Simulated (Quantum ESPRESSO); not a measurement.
**HgPd (Potarite) under changes of volume**

One of the cells (16.949 Å³/atom); the others are scaled copies at fixed shape and fractional positions:

```
CELL_PARAMETERS angstrom
3.02600 0.00000 0.00000
0.00000 3.02600 0.00000
0.00000 0.00000 3.70200
ATOMIC_POSITIONS crystal
Hg 0.00000 0.00000 0.00000
Pd 0.50000 0.50000 0.50000
```

```yaml
Program: Quantum ESPRESSO 7.5
Functional: PBE
Potentials_or_basis: SSSP 1.3 efficiency PBE
Cutoff: 816 eV
Density_cutoff: 3265 eV
k_mesh: 9 × 9 × 7
Occupations: fermi-dirac, width 0.05 eV
Spin: no spin polarisation
```

```tsv
volume (Å³/atom)	energy over the lowest point (meV/atom)	pressure (GPa)
15.932	?	?
16.271	70.45	15.0
16.610	42.59	11.1
16.949	22.49	7.7
17.288	9.22	4.6
17.627	1.97	2.0
17.966	0.00	-0.4
```

Problem. What does the run at 15.932 Å³/atom give?

Solution. Energy over the lowest point 107.11 meV/atom; pressure 19.4 GPa.

Worked out: A Birch-Murnaghan fit of order 3 (a polynomial in V^(-2/3)) to the other rows has its minimum at 17.93 Å³/atom with B0 = V·E''(V) = 118 GPa and B' = 5.8 at fixed shape and positions, which overstates the stiffness. It gives 107.13 meV/atom at 15.932 Å³/atom, against the run's 107.11, and -dE/dV = 19.6 GPa, against 19.4.

Energies are extrapolated to zero smearing.

Run times: 6 timed runs behind this (PBE single point; inputs of 2 atoms) needed 44 to 45 s of wall time each (median 45 s), on one thread of Arm Neoverse V1. Launch command: `OMP_NUM_THREADS=1 pw.x -in pw.in > pw.out`. The hosts were shared with other jobs.
